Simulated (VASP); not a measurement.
## HoSe under changes of volume

One of the cells (23.364 Å³/atom); the others are scaled copies at fixed shape and fractional positions:

```
CELL_PARAMETERS angstrom
0.00000 2.85881 2.85881
2.85881 0.00000 2.85881
2.85881 2.85881 0.00000
ATOMIC_POSITIONS crystal
Ho 0.00000 0.00000 0.00000
Se 0.50000 0.50000 0.50000
```

| Quantity | Value |
| --- | --- |
| Program | VASP 6.6.1 |
| Functional | PBE |
| Potentials or basis | VASP PAW PBE potentials, release 64 (Ho, Se) |
| Cutoff | 520 eV |
| k mesh | 8 × 8 × 8 |
| Occupations | fermi-dirac, width 0.05 eV |
| Spin | collinear spin, ferromagnetic start |
| Starting moments | [4.0, 0.0] μB |

| volume (Å³/atom) | energy over the lowest point (meV/atom) | pressure (GPa) |
| --- | --- | --- |
| 21.532 | 108.18 | 12.1 |
| 21.990 | 77.00 | 9.9 |
| 22.448 | ? | ? |
| 23.364 | 17.09 | 4.5 |
| 23.823 | 6.57 | 3.1 |
| 24.281 | 0.00 | 1.8 |

**Question.** What does the run at 22.448 Å³/atom give?

**Answer.** Energy over the lowest point 51.80 meV/atom; pressure 8.0 GPa.

Worked out: A Birch-Murnaghan fit of order 3 (a polynomial in V^(-2/3)) to the other rows has its minimum at 24.93 Å³/atom, just outside them, with B0 = V·E''(V) = 59 GPa and B' = 4.5. It gives 51.81 meV/atom at 22.448 Å³/atom, against the run's 51.80, and -dE/dV = 7.8 GPa, against 8.0.

Energies are extrapolated to zero smearing.

Caveats: the magnetic or orbital state may not be the lowest; without U or exact exchange the f levels are misplaced, which can close gaps and shift moments and volumes.

Cost: 6 timed runs behind this (PBE equation of state; inputs of 2 atoms) took 81 s to 1.9 min of wall time each (median 97 s), on one MPI rank of Intel Xeon Platinum 8559C (Emerald Rapids). Launch command: `mpirun -np 1 vasp_std > vasp.out`. The hosts were shared with other jobs, which can slow a run.
